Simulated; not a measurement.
## Bi: the effect of functional

Bi:

```
Bi
1.0
     2.26750    1.30914    3.93800
    -2.26750    1.30914    3.93800
     0.00000   -2.61828    3.93800
Bi
2
Direct
  0.76600 0.76600 0.76600
  0.23400 0.23400 0.23400
```

Alike in all runs:

| Quantity | Value |
| --- | --- |
| Program | unnamed code |
| Task | band structure |
| Potentials or basis | all-electron LAPW, scalar-relativistic |
| Cutoff | 214 eV (chosen from the basis error) |
| Basis error allowed | 0.001 eV/atom |
| k mesh | 7 × 7 × 7 |
| Occupations | fermi-dirac, width 0.05 eV |
| Spin | no spin polarisation |

Q: One run gave: pressure 1.2 GPa; largest force 0.02 eV/Å. Which functional did it use?
A. r2SCAN
B. PBEsol
C. LDA

A: A.

```tsv
functional	pressure (GPa)	largest force (eV/Å)
PBEsol	-0.3	0.13
LDA	-1.6	0.05
r2SCAN	1.2	0.02
```

Runs at the PBE level aren't shown here.

Timing: 3 timed runs behind this (inputs of 2 atoms) needed 29 to 32 s of wall time each, on one thread of Arm Neoverse V1. The hosts were shared, and the program was a development build.
